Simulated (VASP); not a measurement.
# Zn23HO24 (a cell with a defect) in VASP: relaxation of the atoms with PBE

Aim: the relaxation of the atoms of Zn23HO24 (a cell with a defect) with PBE.

Everything below comes from runs of VASP 6.6.1. Logs are shortened: lines on timing, memory, paths and dates and some standing lists are left out, and cuts for length are marked.

### Step 1. The crystal as given

The cell holds a defect, 48 atoms: a = 8.444 Å, b = 8.444 Å, c = 8.444 Å, α = 84.78°, β = 84.78°, γ = 84.78°.

### Step 2. Relaxation of the atoms, PBE, collinear spin, ferromagnetic start

Input file INCAR:

```
SYSTEM = Zn23HO24
PREC = Normal
ENCUT = 450
EDIFF = 1E-6
ISMEAR = 0
SIGMA = 0.01
LREAL = Auto
LASPH = .True.
NELM = 150
ALGO = Normal
ISIF = 2
LWAVE = .False.
LCHARG = .False.
ISPIN = 2
MAGMOM = 0 0 0 0 0 0 0 0 0 0 0 0 0 0 0 0 0 0 0 0 0 0 0 0 0 0 0 0 0 0 0 0 0 0 0 0 0 0 0 0 0 0 0 0 0 0 0 1
LORBIT = 11
GGA = PE
IBRION = 2
NSW = 70
EDIFFG = -0.025
AMIX = 0.2
BMIX = 1E-4
AMIX_MAG = 0.8
BMIX_MAG = 1E-4
ICORELEVEL = 1
ISYM = 0
KPAR = 4
NCORE = 2
```

Input file KPOINTS:

```
regular mesh
0
Monkhorst
  2 2 2
  0 0 0
```

Input file POSCAR:

```
Zn23HO24
1.0
    3.2865000000     -5.6923860000      5.3003900000
    3.2865020000      5.6923860000      5.3003900000
   -6.5730020000      0.0000000000      5.3003900000
Zn O H
23 24 1
Direct
    0.8332755000      0.6666090000      0.9999425000
    0.1666088300      0.4999423300      0.8332758300
    0.6666088300      0.4999423300      0.3332758300
    0.9999421700      0.3332756700      0.1666091700
    0.3332755000      0.6666090000      0.4999425000
    0.6666088300      0.9999423300      0.8332758300
    0.9999421700      0.8332756700      0.6666091700
    0.3332755000      0.1666090000      0.9999425000
    0.4999421700      0.8332756700      0.1666091700
    0.8332755000      0.1666090000      0.4999425000
    0.1666088300      0.9999423300      0.3332758300
    0.8332758300      0.4999423300      0.6666088300
    0.1666091700      0.8332756700      0.9999421700
    0.4999425000      0.6666090000      0.8332755000
    0.9999425000      0.6666090000      0.3332755000
    0.3332758300      0.4999423300      0.1666088300
    0.6666091700      0.8332756700      0.4999421700
    0.9999425000      0.1666090000      0.8332755000
    0.3332758300      0.9999423300      0.6666088300
    0.6666091700      0.3332756700      0.9999421700
    0.8332758300      0.9999423300      0.1666088300
    0.1666091700      0.3332756700      0.4999421700
    0.4999425000      0.1666090000      0.3332755000
    0.6263945000      0.2930610000      0.4597275000
    0.9597278300      0.6263943300      0.7930608300
    0.2930611700      0.4597276700      0.6263941700
    0.7930611700      0.4597276700      0.1263941700
    0.1263945000      0.2930610000      0.9597275000
    0.4597278300      0.6263943300      0.2930608300
    0.7930611700      0.9597276700      0.6263941700
    0.1263945000      0.7930610000      0.4597275000
    0.4597278300      0.1263943300      0.7930608300
    0.6263945000      0.7930610000      0.9597275000
    0.9597278300      0.1263943300      0.2930608300
    0.2930611700      0.9597276700      0.1263941700
    0.6263941700      0.4597276700      0.7930611700
    0.9597275000      0.7930610000      0.1263945000
    0.2930608300      0.6263943300      0.9597278300
    0.7930608300      0.6263943300      0.4597278300
    0.1263941700      0.4597276700      0.2930611700
    0.4597275000      0.7930610000      0.6263945000
    0.7930608300      0.1263943300      0.9597278300
    0.1263941700      0.9597276700      0.7930611700
    0.4597275000      0.2930610000      0.1263945000
    0.6263941700      0.9597276700      0.2930611700
    0.9597275000      0.2930610000      0.6263945000
    0.2930608300      0.1263943300      0.4597278300
    0.3847339600      0.3949132100      0.6615813200
```

Potentials or basis: VASP PAW PBE potentials, release 64 (Zn, O, H).

Command:

```
cat potpaw_PBE.64/Zn/POTCAR potpaw_PBE.64/O/POTCAR potpaw_PBE.64/H/POTCAR > POTCAR
mpirun -np 8 vasp_std > vasp.out
```

OUTCAR:

```text
SYSTEM = Zn23HO24
   PREC = Normal
   ENCUT = 450
   EDIFF = 1E-6
   ISMEAR = 0
   LREAL = Auto
   LASPH = .True.
   NELM = 150
   ISIF = 2
   ISPIN = 2
   LORBIT = 11
   GGA = PE
   IBRION = 2
   NSW = 70
   EDIFFG = -0.025
   AMIX = 0.2
   AMIX_MAG = 0.8
   ISYM = 0

 ion  position               nearest neighbor table
   1  0.833  0.667  1.000-  33 2.00  27 2.00  25 2.00  37 2.01
   2  0.167  0.500  0.833-  25 2.00  28 2.00  26 2.00  38 2.01
   3  0.667  0.500  0.333-  29 2.00  24 2.00  27 2.00  39 2.01
   4  1.000  0.333  0.167-  27 2.00  34 2.00  28 2.00  40 2.01
   5  0.333  0.667  0.500-  31 2.00  26 2.00  29 2.00  41 2.01
   6  0.667  1.000  0.833-  32 2.00  33 2.00  30 2.00  42 2.01
[... 26 lines left out ...]
  33  0.626  0.793  0.960-   1 2.00   6 2.00   9 2.00  14 2.01
  34  0.960  0.126  0.293-  11 2.00   4 2.00  10 2.00  21 2.01
  35  0.293  0.960  0.126-   9 2.00   8 2.00  11 2.00  13 2.01
  36  0.626  0.460  0.793-  14 2.00  20 2.00  12 2.00
  37  0.960  0.793  0.126-  21 2.00  15 2.00  13 2.00   1 2.01
  38  0.293  0.626  0.960-  13 2.00  16 2.00  14 2.00   2 2.01
  39  0.793  0.626  0.460-  17 2.00  12 2.00  15 2.00   3 2.01
  40  0.126  0.460  0.293-  15 2.00  22 2.00  16 2.00   4 2.01
  41  0.460  0.793  0.626-  19 2.00  14 2.00  17 2.00   5 2.01
  42  0.793  0.126  0.960-  20 2.00  21 2.00  18 2.00   6 2.01
  43  0.126  0.960  0.793-  18 2.00  13 2.00  19 2.00   7 2.01
  44  0.460  0.293  0.126-  16 2.00  23 2.00  20 2.00   8 2.01
  45  0.626  0.960  0.293-  23 2.00  17 2.00  21 2.00   9 2.01
  46  0.960  0.293  0.626-  12 2.00  18 2.00  22 2.00  10 2.01
  47  0.293  0.126  0.460-  22 2.00  19 2.00  23 2.00  11 2.01
  48  0.385  0.395  0.662-  26 0.96

IMPORTANT INFORMATION: All symmetrisations will be switched off!
NOSYMM: (Re-)initialisation of all symmetry stuff for point group C_1.

----------------------------------------------------------------------------------------

                                     Primitive cell

  volume of cell :     594.9592

  direct lattice vectors                    reciprocal lattice vectors
     3.286500000 -5.692386000  5.300390000     0.050712495 -0.087836638  0.062888454
     3.286502000  5.692386000  5.300390000     0.050712495  0.087836621  0.062888454
    -6.573002000  0.000000000  5.300390000    -0.101424991  0.000000018  0.062888454

  length of vectors
     8.443842418  8.443843196  8.443843286     0.119339808  0.119339795  0.119339794

  position of ions in fractional coordinates (direct lattice)
     0.833275500  0.666609000  0.999942500
     0.166608830  0.499942330  0.833275830
     0.666608830  0.499942330  0.333275830
     0.999942170  0.333275670  0.166609170
     0.333275500  0.666609000  0.499942500
     0.666608830  0.999942330  0.833275830
[... 40 lines left out ...]
     0.293060830  0.126394330  0.459727830
[... 393 lines left out ...]
  FREE ENERGIE OF THE ION-ELECTRON SYSTEM (eV)
  ---------------------------------------------------
  free  energy   TOTEN  =      -213.6619505345 eV

  energy  without entropy=     -213.6618964791  energy(sigma->0) =     -213.66192351

[... ionic steps 4 to 25 ...]

--------------------------------------- Ionic step       26  -------------------------------------------

 number of electron     420.9999786 magnetization      -1.0000007

------------------------ aborting loop because EDIFF is reached ----------------------------------------
[... 159 lines left out ...]
--------------------------------------- Ionic step       28  -------------------------------------------

 number of electron     420.9999784 magnetization      -1.0000007

 Free energy of the ion-electron system (eV)
  ---------------------------------------------------
  ext. energy  EPLUGINS =         0.00000000
  ---------------------------------------------------
  free energy    TOTEN  =      -213.88651146 eV

  energy without entropy =     -213.88619592  energy(sigma->0) =     -213.88635369

 the core state eigenenergies are
   1-  1s  -9517.6874  2s  -1151.1952  2p   -996.8404  3s   -122.7206  3p    -76.9130

   2-  1s  -9517.8498  2s  -1151.3604  2p   -997.0051  3s   -122.8993  3p    -77.0928

   3-  1s  -9517.6483  2s  -1151.1684  2p   -996.8128  3s   -122.6702  3p    -76.8607
[... 63 lines left out ...]
  46-  1s   -504.2624
  47-  1s   -504.3201
  48-

 E-fermi :   0.6135     XC(G=0): -10.5487

 val. band max:        0.6011520391   @ k =   0.2500   0.2500   0.2500
 cond. band min:       0.6257298080   @ k =   0.2500   0.2500  -0.2500
 fundamental gap:      0.0245777689
 Fermi energy:         0.6134549528

 spin component 1

 k-point     1 :       0.2500    0.2500    0.2500
  band No.  band energies     occupation
      1     -18.5211      1.00000
      2     -16.9707      1.00000
      3     -16.7560      1.00000
      4     -16.7027      1.00000
      5     -16.6912      1.00000
      6     -16.5982      1.00000
[... 889 lines left out ...]
    221       6.4836      0.00000
    222       6.5321      0.00000
 Fermi energy:         0.6134549528

 spin component 2

 k-point     1 :       0.2500    0.2500    0.2500
  band No.  band energies     occupation
      1     -18.5270      1.00000
      2     -17.0027      1.00000
      3     -16.7795      1.00000
      4     -16.7389      1.00000
      5     -16.7282      1.00000
      6     -16.6222      1.00000
[... 889 lines left out ...]
    221       6.4755      0.00000
    222       6.5155      0.00000
 [bands above 222 left out]

------------------------ aborting loop because EDIFF is reached ----------------------------------------

  FORCE on cell =-STRESS in cart. coord.  units (eV):
  Direction    XX          YY          ZZ          XY          YZ          ZX
  --------------------------------------------------------------------------------------
  -------------------------------------------------------------------------------------
  Total       -4.1683404     -3.8647944     -3.2620785     -0.1286781      0.1134077     -0.0037833
  in kB      -11.2250057    -10.4075808     -8.7845152     -0.3465198      0.3053980     -0.0101882
  external PRESSURE =     -10.1390339 kB  Pullay stress =       0.0000000 kB
[... 63 lines left out ...]
  FREE ENERGIE OF THE ION-ELECTRON SYSTEM (eV)
  ---------------------------------------------------
  free  energy   TOTEN  =      -213.8865114571 eV

  energy  without entropy=     -213.8861959191  energy(sigma->0) =     -213.88635369

 reached required accuracy - stopping structural energy minimisation

 total charge

# of ion       s       p       d       tot
------------------------------------------
    1        0.446   0.448   9.884  10.778
    2        0.447   0.450   9.888  10.785
    3        0.455   0.469   9.883  10.807
    4        0.448   0.453   9.886  10.786
    5        0.446   0.451   9.889  10.786
    6        0.453   0.465   9.882  10.800
[... 40 lines left out ...]
   47        1.560   3.439   0.000   4.999
   48        0.588   0.115   0.000   0.703
--------------------------------------------------
tot         48.405  93.123 227.370 368.899

 magnetization (x)

# of ion       s       p       d       tot
------------------------------------------
    1        0.001  -0.000  -0.008  -0.006
    2        0.000   0.000  -0.003  -0.002
    3        0.002   0.000  -0.019  -0.016
    4        0.001   0.001  -0.005  -0.004
    5        0.000   0.000  -0.003  -0.002
    6        0.002   0.001  -0.017  -0.014
[... 40 lines left out ...]
   47       -0.000  -0.024   0.000  -0.024
   48        0.000   0.000   0.000   0.000
--------------------------------------------------
tot          0.020  -0.714  -0.207  -0.901
```

Wall time 45 min (8 MPI ranks of Intel Xeon Platinum 8488C (Sapphire Rapids), shared host); peak memory 0.55 GiB.

Results:

```yaml
Free_energy: -213.8865 eV
Energy_gained_by_relaxing: 8.7 meV/atom
Ionic_steps: 28
Largest_force_after_relaxing: 0.023 eV/Å
Net_moment: -1.00 μB per cell
Site_moments: Zn -0.01, -0.00, -0.02; O -0.14, -0.02, -0.00, -0.04, -0.01, -0.13, -0.03, -0.09; H +0.00 μB
Valence_electrons_inside_the_program's_atomic_spheres: Zn 10.78, 10.79, 10.81, 10.80; O 4.97, 5.00, 5.11, 4.99, 4.98; H 0.70
```

Forces on the atoms (eV/Å):
```
Zn   0.008 -0.011 -0.005
Zn   0.007 -0.015  0.003
Zn  -0.001 -0.003  0.001
Zn   0.000 -0.010  0.001
Zn   0.012  0.012 -0.009
Zn   0.001  0.013 -0.003
Zn   0.002 -0.004 -0.004
Zn  -0.010 -0.005  0.002
Zn  -0.009  0.002 -0.006
Zn   0.000  0.014 -0.005
Zn  -0.007 -0.005  0.009
Zn  -0.004  0.003  0.002
Zn  -0.002 -0.004 -0.010
Zn  -0.003  0.006  0.005
Zn  -0.004 -0.007 -0.009
Zn  -0.001  0.007 -0.007
Zn  -0.011 -0.008  0.003
Zn   0.003  0.005 -0.001
Zn  -0.003  0.000  0.004
Zn   0.008  0.021  0.006
Zn   0.002 -0.008 -0.001
Zn   0.007  0.002 -0.009
Zn   0.004  0.015  0.011
O   -0.009 -0.006  0.003
O    0.009 -0.014  0.008
O    0.014  0.001 -0.007
O    0.003  0.000  0.000
O    0.004  0.003 -0.006
O    0.013  0.007  0.006
O   -0.007  0.007 -0.003
O   -0.003  0.000 -0.004
O   -0.004 -0.009  0.008
O   -0.002  0.002  0.008
O   -0.002  0.003 -0.006
O   -0.004 -0.003  0.002
O   -0.004 -0.007  0.016
O    0.006  0.011 -0.007
O    0.008  0.000 -0.005
O   -0.002  0.015  0.000
O   -0.014 -0.014 -0.007
O    0.006  0.001  0.012
O   -0.003  0.004  0.009
O   -0.004  0.008 -0.007
O    0.000 -0.005 -0.005
O   -0.008 -0.002  0.000
O   -0.008 -0.002  0.003
O   -0.002 -0.001  0.003
H    0.015 -0.017  0.000
```

The path:
```tsv
step	energy change (eV)	largest force (eV/Å)	pressure (GPa)
1	0.0000	1.5912	-1.38
2	-0.1519	3.2016	-1.61
3	-0.1919	2.1941	-1.58
4	-0.3587	0.3170	-1.27
5	-0.3590	0.2704	-1.24
6	-0.3760	0.3503	-1.21
7	-0.3803	0.6551	-1.18
8	-0.3890	0.2357	-1.20
9	-0.3907	0.2103	-1.21
10	-0.3942	0.1879	-1.20
11	-0.4018	0.1263	-1.16
12	-0.4055	0.1226	-1.07
13	-0.4059	0.0898	-1.09
14	-0.4088	0.1060	-1.08
15	-0.4104	0.2182	-1.07
16	-0.4121	0.1395	-1.04
17	-0.4122	0.1646	-1.03
18	-0.4136	0.1325	-1.03
19	-0.4148	0.0826	-1.01
20	-0.4138	0.0754	-0.99
21	-0.4150	0.0710	-1.01
22	-0.4155	0.1326	-1.02
23	-0.4155	0.1347	-1.02
24	-0.4159	0.0884	-1.02
25	-0.4162	0.0326	-1.02
26	-0.4161	0.0920	-1.01
27	-0.4163	0.0286	-1.01
28	-0.4164	0.0229	-1.01
```

Final structure:
```xyz
48
Lattice="3.2865 -5.6924 5.3004 3.2865 5.6924 5.3004 -6.5730 0.0000 5.3004" Properties=species:S:1:pos:R:3 pbc="T T T"
Zn   -1.6345   -0.9436   13.2236
Zn   -3.3586    1.9199    7.9788
Zn    1.6289   -0.9601    7.9534
Zn    3.2602   -3.7887    7.9355
Zn    0.0528    1.8994    7.9806
Zn   -3.2662   -3.7425    7.9552
Zn   -1.6442    4.7408    7.9482
Zn   -4.9148   -0.9597    7.9539
Zn    3.3030    1.9016    7.9509
Zn   -0.0245   -3.7499    7.9446
Zn    1.6287    4.7304    7.9290
Zn   -0.0371   -1.8746   10.5555
Zn   -3.2775    3.8116   10.6043
Zn   -1.6349    0.9436   10.6057
Zn    3.2875   -1.8966   10.5839
Zn    1.6489    0.9395    5.3022
Zn    1.6431    0.9490   10.6128
Zn   -1.6526   -4.7409   10.5969
Zn   -3.2754   -1.8860    5.3447
Zn   -3.2636   -1.8727   10.5667
Zn    1.6319   -4.7366    5.2998
Zn   -1.6488    0.9247    5.2244
Zn   -0.0117   -1.8932    5.3352
O     0.1058   -1.9401    7.2703
O     0.0157   -1.9153   12.6064
O    -1.6568    0.9428    7.3062
O     3.2893   -1.8971    7.3147
O    -4.9522    0.9471    7.3121
O     1.6556    0.9461    7.3106
O     1.6410    0.9436   12.6226
O    -0.0141    3.7664    7.2982
O    -3.3876   -1.9345    7.2744
O    -1.6288    0.9605   12.6295
O     1.6228   -4.7586    7.3159
O     3.2721    3.7970    7.3069
O    -1.6496   -0.9171   10.0844
O     4.9317   -0.9476    9.9514
O    -3.2860    1.9086    9.9702
O     1.6474   -0.9458    9.9656
O    -0.0034    1.8888    4.6633
O     0.0029    1.9045    9.9602
O    -3.2946   -3.7921    9.9707
O    -1.6357    4.7497    9.9525
O     1.6298   -0.9451    4.6567
O     3.2775    1.8980    9.9552
O     0.0020   -3.7987    9.9700
O    -1.6458   -0.9676    4.6372
H    -1.6688    0.0134    7.6382
```

Levels at points of the mesh, in eV from the valence-band top:
Spin up:
| k point | band 207 | band 208 | band 209 | band 210 | band 211 | band 212 | band 213 | band 214 |
| --- | --- | --- | --- | --- | --- | --- | --- | --- |
| (0.25, 0.25, 0.25) | -0.37 | -0.25 | -0.16 | 0.00 | 0.09 | 2.05 | 3.85 | 3.93 |
Spin down:
| k point | band 208 | band 209 | band 210 | band 211 | band 212 | band 213 | band 214 | band 215 |
| --- | --- | --- | --- | --- | --- | --- | --- | --- |
| (0.25, 0.25, 0.25) | -0.40 | -0.33 | -0.05 | -0.04 | 2.03 | 3.83 | 3.90 | 4.00 |

Core levels (eV, on the scale of the bands):
```csv
atom,levels
1 Zn,"1s -9517.7, 2s -1151.2, 2p -996.8, 3s -122.7, 3p -76.9"
2 Zn,"1s -9517.8, 2s -1151.4, 2p -997.0, 3s -122.9, 3p -77.1"
3 Zn,"1s -9517.6, 2s -1151.2, 2p -996.8, 3s -122.7, 3p -76.9"
4 Zn,"1s -9517.7, 2s -1151.2, 2p -996.9, 3s -122.8, 3p -76.9"
5 Zn,"1s -9517.9, 2s -1151.4, 2p -997.0, 3s -122.9, 3p -77.1"
6 Zn,"1s -9517.6, 2s -1151.1, 2p -996.8, 3s -122.6, 3p -76.8"
```

Caveat: the cutoff is under 1.25 times the usual one of these potentials, so pressure, stress and relaxed cells hold a basis-set (Pulay) error.
